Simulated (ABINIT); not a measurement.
Input of an ABINIT 10.8.3 (patched build) run:

Contents of run.abi:

```
ndtset 2

pp_dirpath "./"
pseudos "As.GGA_PBE-JTH_sp.xml, Al.GGA_PBE-JTH.xml"

acell 7.5641769609 7.5641769609 7.5641769609
rprim
     0.0000000000     0.7071067812     0.7071067812
     0.7071067812     0.0000000000     0.7071067812
     0.7071067812     0.7071067812     0.0000000000
ntypat 2
znucl 33 13
natom 2
typat 1 2
xcart
     8.0230212347     8.0230212347     8.0230212347
     0.0000000000     0.0000000000     0.0000000000

ecut 20.0
pawecutdg 40.0

ixc 11

occopt 3
tsmear 0.05 eV

nspinor 2
nspden 1
pawspnorb 1

nstep 100

iomode 3
prtwf 0
prteig 0
prtebands 0
enunit 1
prtden1 1

kptopt1 4
ngkpt1 8 8 8
nshiftk1 1
shiftk1 0.0 0.0 0.0
nband1 16
tolvrs1 1.0e-9

iscf2 -2
getden2 1
nband2 24
nbdbuf2 2
tolwfr2 1.0e-12
kptopt2 -9
ndivsm2 6
prteig2 1
kptbounds2
     0.0000000000     0.0000000000     0.0000000000
     0.5000000000     0.0000000000     0.5000000000
     0.5000000000     0.2500000000     0.7500000000
     0.3750000000     0.3750000000     0.7500000000
     0.0000000000     0.0000000000     0.0000000000
     0.5000000000     0.5000000000     0.5000000000
     0.6250000000     0.2500000000     0.6250000000
     0.5000000000     0.2500000000     0.7500000000
     0.5000000000     0.5000000000     0.5000000000
     0.3750000000     0.3750000000     0.7500000000
```

Potentials or basis: JTH PAW PBE v2.0 sp.

The run is started by

```sh
$ abinit run.abi > log 2>&1
```

Question: Estimate the pressure.

Answer: 2.7 GPa.

Question: Estimate the band gap along the path.

Answer: 1.33 eV, indirect (least direct gap 1.96 eV).

Question: What does it give for the band gap on the k mesh?

Answer: 1.33 eV, indirect (least direct gap 1.96 eV).

Levels at the corners of the path, in eV from the valence-band top:
```csv
point,band 6,band 7,band 8,band 9,band 10,band 11
Γ,0.00,0.00,0.00,1.96,1.96,4.19
X,-2.33,-2.21,-2.21,1.33,1.33,2.20
W,-3.22,-2.92,-2.92,4.24,4.24,5.52
K,-3.47,-1.90,-1.90,2.14,2.15,4.87
Γ,0.00,0.00,0.00,1.96,1.96,4.19
L,-1.01,-0.84,-0.84,2.05,2.05,4.59
U,-3.47,-1.90,-1.90,2.14,2.15,4.87
W,-3.22,-2.92,-2.92,4.24,4.24,5.52
L,-1.01,-0.84,-0.84,2.05,2.05,4.59
K,-3.47,-1.90,-1.90,2.14,2.15,4.87
```

Caveat: this set keeps more shells in the core, which shifts pressures and gaps. PBE gaps usually lie below the measured ones, often by a third to a half.

Run time: the PBE band structure with spin-orbit coupling behind this (2 atoms in its input) took 2.7 min (wall time) on one thread of Arm Neoverse V1. The host was shared with other jobs, which can slow a run.
